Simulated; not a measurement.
Crystal: NbRh.

```
CELL_PARAMETERS angstrom
2.84200 0.00000 0.00000
0.00000 2.84200 0.00000
0.00000 0.00000 3.80900
ATOMIC_POSITIONS crystal
Rh 0.50000 0.50000 0.50000
Nb 0.00000 0.00000 0.00000
```

Below is the output of the program for this cell. Logs are shortened: lines on timing, memory, paths and dates and some standing lists are left out, and cuts for length are marked.

```text
Warning: RAYON_NUM_THREADS=2 ignored (pool sized by the plan → 2); use --threads N
Engine: dft, aarch64-unknown-linux-gnu
Pseudopotentials: kind: paw
Pseudopotential: Rh, paw, valence charge 17, recommended cutoff 420 eV (normal), Rh.paw
Pseudopotential: Nb, paw, valence charge 13, recommended cutoff 420 eV (normal), Nb.paw
Functional definition: PBE
  parameter kappa = 0.804
  parameter beta = 0.06672455060314922
  exchange = pbe_x(kappa = kappa, mu = beta*pi^2/3)
  correlation = pbe_c(beta = beta)
Crystal: 2 atoms, lattice volume = 30.765 Å³
Basis set: ecut = 420 eV, 617 PW (Γ), exchange–correlation on 40×40×54 points (8 copies of the dense FFT grid, shifted against one another)
Bands: 19, of which v1, the nominal top of the filled ones, is band 15 counted from 1 (14 counted from 0)
Symmetry: 16 space group operations
Space group: P4/mmm (ITA 123), of the structure as read, at distance tolerance 3.1e-5 Å
k-points: 60 of 567
Non-local potential: Rh, projectors of the file, l = 0: 3, l = 1: 2, l = 2: 2, l = 3: 1
Non-local potential: Nb, projectors of the file, l = 0: 3, l = 1: 2, l = 2: 2, l = 3: 1
PAW form: soft (Blöchl's): semilocal exchange-correlation on the pseudo side does not see the compensation charge
PAW one-centre angular grid: Rh, 590 points (default); XC on 64 Gauss nodes
PAW one-centre angular grid: Nb, 590 points (default); XC on 64 Gauss nodes
Initial density: superposition of atomic densities (neutral atoms: chi_scale 0, normalization atom), corrected by the library's trained network
Initial wavefunctions: pseudopotential atomic-orbital guess
Functional: x = pbe(κ = 0.804, μ = 0.2195149727645171), c = pbe(β = 0.06672455060314922)
SCF iter   1: F=—  HF=-10956.001748 eV  |F-HF|=—  |Δ(HF+E_count)|=         —  Δρ=8.50e-3  dr2=3.27e-2  ethr=1.77e-3  ⟨swp⟩=5.1  Hψ=4788  notcnv=0
preconditioner: auto → none  [insulator: Δε(μ)=0.033 eV  Ē_g=5.300 eV  σ=0.013 eV  W_gap=0.93  n_scr=6 (ndim 8)  ℏωp=25.0 eV  f_vac=0.000  D(μ)=0.47/eV (n_scr^D=2)  ε∞_Penn≈23.3]
SCF iter   2: F=—  HF=-10955.999756 eV  |F-HF|=—  |Δ(HF+E_count)|=   1.99e-3  Δρ=2.65e-3  dr2=3.44e-3  ethr=1.09e-4  ⟨swp⟩=2.0  Hψ=1817  notcnv=0  defer=17
SCF iter   3: F=—  HF=-10955.999455 eV  |F-HF|=—  |Δ(HF+E_count)|=   3.01e-4  Δρ=7.80e-4  dr2=2.62e-4  ethr=1.15e-5  ⟨swp⟩=2.0  Hψ=1404  notcnv=0  defer=17
SCF iter   4: F=—  HF=-10955.999438 eV  |F-HF|=—  |Δ(HF+E_count)|=   1.75e-5  Δρ=9.84e-5  dr2=1.37e-6  ethr=8.72e-7  ⟨swp⟩=1.9  Hψ=1262  notcnv=0  defer=17
SCF iter   5: F=—  HF=-10955.999448 eV  |F-HF|=—  |Δ(HF+E_count)|=   9.97e-6  Δρ=2.03e-5  dr2=3.77e-8  ethr=4.56e-9  ⟨swp⟩=2.2  Hψ=1973  notcnv=0  defer=17
SCF iter   6: F=-10955.999448 eV  HF=-10955.999448 eV  |F-HF|=1.16e-9  |Δ(HF+E_count)|=   1.78e-8  Δρ=2.47e-6  dr2=1.80e-9  ethr=1.26e-10  ⟨swp⟩=2.6  Hψ=3931  notcnv=0
SCF 1 converged in 6 iterations: F = -10955.999448 eV  dr2 = 1.80e-9
  greatest PAW one-centre occupation: 1.000 electrons in one spin orbital (limit 2), on the Rh atom at site 0 (counted from 0), in its partial waves of l = 0
SCF converged after 6 iterations
Free energy (F): -10955.999448 eV
Harris-Foulkes:  -10955.999448 eV  (|F-HF|=1.16e-9)
Internal energy: -10955.999448 eV  (E = F + TS)
E sigma→0 (E₀):  -10955.999448 eV
Fermi energy:    20.657162 eV
--- Per-component energies (eV) ---
  E_band       = -148.632901
  E_kinetic    = 970.793454
  E_local      = -2367.838053  (includes V_loc(G=0)·N_el)
  E_nonlocal   = 473.320660
  E_hartree    = 823.684090
  E_xc         = -398.996541
  E_vxc        = -493.599772  (∫ρ·V_xc dr)
  E_paw        = -6660.158191  (= ΣΔE_a)
  E_vpaw       = -378.677239  (= ΣTr[D̂ρ^β])
  E_aug_tail   = 0.000870  (compensation charges beyond the density's cutoff)
  E_ewald      = -3796.805736
  E_smearing   = -0.000000  (= −TS)
  E_closure    = 0.000000  (closes the sum)
  Σ components = -10955.999448   (vs F -10955.999448, Δ=0.00e0)
--- Forces (eV/Å), atoms counted from 1 ---
  atom   1  Rh     0.00000000    -0.00000000     0.00000000
  atom   2  Nb    -0.00000000    -0.00000000     0.00000000
  max |Σ_I F_I| component: 4.20e-29 eV/Å
--- Stress (GPa, compression-positive) ---
        5.879250       0.000000       0.000000
        0.000000       5.879250       0.000000
        0.000000       0.000000       9.988682
  P = ⅓ Tr σ = 7.2491 GPa (72.491 kbar)
--- Band table (eV; the first three rows and the last of 60) ---
  k-point 0: bands = ["-57.8050", "-34.1658", "-25.7573", "-25.5720", "-25.5720", "-10.2460", "-9.7185", "-9.7185", "13.5977", "15.1689", "15.6493", "18.4040", "18.4040", "19.7339", "19.9590", "21.8783", "24.8352", "24.8352", "25.0782"]
  k-point 1: bands = ["-57.8049", "-34.1667", "-25.7549", "-25.5718", "-25.5718", "-10.2653", "-9.7199", "-9.7199", "13.8973", "15.3464", "15.7694", "18.5121", "18.5121", "19.4915", "19.9891", "21.5546", "24.3672", "24.3672", "24.4446"]
  k-point 2: bands = ["-57.8048", "-34.1686", "-25.7496", "-25.5712", "-25.5712", "-10.3083", "-9.7230", "-9.7230", "14.7149", "15.7988", "16.0996", "18.7950", "18.7950", "18.9020", "20.0591", "20.6074", "23.0743", "23.4293", "23.4293"]
  k-point 59: bands = ["-57.7686", "-33.9445", "-25.7675", "-25.7669", "-25.7139", "-10.5568", "-10.5561", "-10.1087", "16.5419", "16.9617", "17.2889", "17.4084", "18.8468", "18.9435", "19.6650", "21.2582", "23.4742", "26.1070", "29.1940"]
```

Task: What input gives this log?

Result: Single point with PBE, no spin polarisation. The files as run (others can give the same):

input.yaml
```yaml
crystal:
  lattice:
    - [2.842, 0.0, 0.0]
    - [0.0, 2.842, 0.0]
    - [0.0, 0.0, 3.809]
  atoms:
    - { symbol: Rh, position: [0.5, 0.5, 0.5] }
    - { symbol: Nb, position: [0.0, 0.0, 0.0] }
hamiltonian:
  xc: pbe
  pseudopotentials: { kind: paw }
kpoints:
  mp_grid: { grid: [9, 9, 7] }
scf:
  occupations: { method: gaussian, width: 0.013 }
output:
  forces: true
  stress: true
  eigenvalues: true
```

Potentials or basis: built-in PAW.
Command:
```sh
$ dft run input.yaml --threads 2 --pin off --max-ram 5632MiB --backend cpu --events-out ev --progress --plain --runs-dir out
```

A run of the PBE single point behind this (2 atoms in its input) needed 1 s on 2 threads of Arm Neoverse V1, with a peak memory of 0.31 GiB. The host was shared, so the time is rough. The program was a development build.
